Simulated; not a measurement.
Li₂CaGeO₄: zone-centre modes

The calculation used an electronic-structure code, DFT PBEsol, scalar-relativistic, plane waves, PAW. The runs took a 420 eV cutoff, a Γ-centred 6×6×6 mesh and Gaussian smearing (0.05 eV). No spin polarisation.

Zero of the scan (relaxed at this level; it needn't be the usual structure):

```
Li Ca Ge O
1.0
    -2.55901    2.55901    3.28481
     2.55901   -2.55901    3.28481
     2.55901    2.55901   -3.28481
Li Ca Ge O
2 1 1 4
Direct
  0.75000 0.25000 0.50000
  0.25000 0.75000 0.50000
  0.50000 0.50000 0.00000
  0.00000 0.00000 0.00000
  0.35335 0.35335 0.40721
  0.64665 0.05386 0.00000
  0.94614 0.94614 0.59279
  0.05386 0.64665 0.00000
```

Harmonic modes by finite displacements of 0.02 Å, without the LO–TO term.

Q: At this geometry, is the structure stable against these modes?

A: Yes: no mode is imaginary beyond 10 cm⁻¹, and only the three translations lie near zero.

Q: List the wavenumbers in cm⁻¹.

A: 0, 0, 0, 179, 232, 232, 271, 271, 301, 347, 347, 356, 361, 363, 383, 407, 476, 476, 498, 498, 685, 696, 696, 705.

Cost: 1 run of about 3.8 core-minutes, on Arm Neoverse V2 (shared hosts).